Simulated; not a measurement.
Runs of the program on GeS2. Symmetry: P4_2/nmc, No. 137, tetragonal system. The conventional cell has a = 3.487 Å, b = 3.487 Å, c = 11.380 Å, α = 90.00°, β = 90.00°, γ = 90.00°. Ge (site symmetry -4m2) has 4 S at 2.24 Å as nearest neighbours. S (site symmetry 2mm) has 2 Ge at 2.24 Å as nearest neighbours. Measurements of this composition are mostly on another form, of space group No. 14.

```csv
task,level,cell,cutoff (eV),points for each segment of the path,gap on the mesh (eV),pressure (GPa),relaxed volume (Å³/atom),largest force (eV/Å)
band structure,r2SCAN,as given,500,14,1.53,0.1,-,-
band structure,LDA,as given,420,14,0.90,-1.9,-,0.03
band structure,PBEsol,as given,420,14,1.03,(b),-,(a)
relaxation of cell and atoms,LDA,relaxed,420,-,0.96,0.0,(d),-
relaxation of cell and atoms,PBEsol,relaxed,420,-,(c),0.0,22.23,-
```

Alike in all rows: potentials or basis built-in PAW; no spin polarisation; k mesh 8 × 8 × 3; smearing fermi-dirac 0.05 eV.

Q: Estimate the missing entries.

A: (a) 0.16; (b) -0.1; (c) 1.01; (d) 20.75.

Caveats: the PAW data sets come from PBE, with cores solved anew for the run's functional, which leaves a small shift of forces and pressure; this functional lacks dispersion, which binds the layers, so the pressure and a relaxed spacing across them are unreliable (some runs); odd divisions of the mesh miss points on the zone boundary, where band edges often lie, so the gap on the mesh can be too wide (some runs); the plane-wave basis is chosen anew once the cell has moved, so the energies of steps on either side of that aren't comparable (some runs).

A k mesh can miss the band edges, and the runs leave out spin-orbit coupling on Ge.

Runs at the PBE level aren't shown here.

Wall-clock times with 6 atoms in the input: PBEsol band structure, 18 s; LDA band structure, 26 s; PBEsol cell relaxation, 36 s; LDA cell relaxation, 39 s; r2SCAN band structure, 47 s. They ran on one thread of Intel Xeon at 2.3 GHz. Launch command: `dft run input.yaml --threads 1 --pin off --max-ram 3584MiB --backend cpu --events-out ev --progress --plain --runs-dir out`. The times give a sense of scale, and aren't a controlled comparison. The hosts were shared, so the times are rough. The program was a development build.
